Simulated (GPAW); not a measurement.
Runs of GPAW 26.7.0 on ZrC. Symmetry: Fm-3m, No. 225, cubic system. Conventional cell: a = 4.730 Å, b = 4.730 Å, c = 4.730 Å, α = 90.00°, β = 90.00°, γ = 90.00°. Zr (site symmetry m-3m) has 6 C at 2.37 Å as nearest neighbours. Around C (site symmetry m-3m) lie 6 Zr at 2.37 Å. 

```csv
task,level,potentials or basis,spin,cell,k mesh,band path,band points,spin axis theta (degrees),spin axis phi (degrees),eigensolver,gap on the mesh (eV),pressure (GPa),relaxed volume (Å³/atom)
band structure,r2SCAN,"GPAW PAW data sets (gpaw-data 1.2.1), pw","SOC, no magnetisation",as given,7 × 7 × 7,"GXWKGLUWLK,UX",80,90,45,-,-,-3.1,-
relaxation of cell and atoms,BLYP,"PAW data sets generated in the run's folder for this functional, pw",off,relaxed,10 × 10 × 10,-,-,-,-,davidson,none,0.0,13.39
band structure,r2SCAN,"GPAW PAW data sets (gpaw-data 1.2.1), pw",off,as given,10 × 10 × 10,"GXWKGLUWLK,UX",60,-,-,-,-,-3.1,-
relaxation of cell and atoms,RPBE+D3(BJ),"the program's PAW data sets (release 1.2.1) made for this functional, pw",off,relaxed,10 × 10 × 10,-,-,-,-,-,none,-0.4,(a)
band structure,BLYP,"PAW data sets generated in the run's folder for this functional, pw",off,as given,10 × 10 × 10,"GXWKGLUWLK,UX",80,-,-,davidson,-,2.7,-
relaxation of cell and atoms,PBEsol+D3(BJ),"PAW data sets generated in the run's folder for this functional, pw",off,relaxed to 2 GPa,10 × 10 × 10,-,-,-,-,-,none,2.0,-
relaxation of cell and atoms,RPBE+D4,"the program's PAW data sets (release 1.2.1) made for this functional, pw",off,relaxed,10 × 10 × 10,-,-,-,-,-,none,0.2,12.80
relaxation of cell and atoms,PBEsol+D4,"PAW data sets generated in the run's folder for this functional, pw",off,relaxed to -2 GPa,10 × 10 × 10,-,-,-,-,-,none,-2.0,-
relaxation of cell and atoms,revPBE,"the program's PAW data sets (release 1.2.1) made for this functional, pw",off,relaxed to 1 GPa,10 × 10 × 10,-,-,-,-,-,none,1.0,-
```

Alike in all rows: cutoff (eV) 800; smearing fermi-dirac 0.05 eV.

Fill in the values left out.

(a) 11.43.

Caveats: the real-space grid changes only in steps as the cell moves (some runs); pairwise dispersion overbinds metals, which lowers pressure and volume (some runs); the PAW data sets were made with another functional, which shifts forces and pressure a little (some runs); spin-orbit coupling was added after a scalar SCF, so levels and gaps hold it while energy, forces, pressure and moments don't (some runs); this program's spin-orbit splittings come out too wide for heavy elements (some runs); the volume moved by -14 % from the deposited cell, more than functionals usually miss (some runs).

A k mesh can miss the band edges, and rows without SOC leave out spin-orbit coupling on Zr.

A gap of «none» marks a metal or a gap under the smearing width.

Runs at the PBE level aren't shown here.

Run times: 9 timed runs behind this (inputs of 2 atoms) took 66 s to 3.5 min of wall time each (median 1.7 min), on one thread of Arm Neoverse V1. Among them: BLYP band structure, 66 s; BLYP cell relaxation, 71 s; RPBE+D3(BJ) cell relaxation, 98 s; PBEsol+D3(BJ) cell relaxation, 1.7 min; RPBE+D4 cell relaxation, 2.7 min; PBEsol+D4 cell relaxation, 3.5 min. The times give a sense of scale, and aren't a controlled comparison. The hosts were shared, so the times are rough.
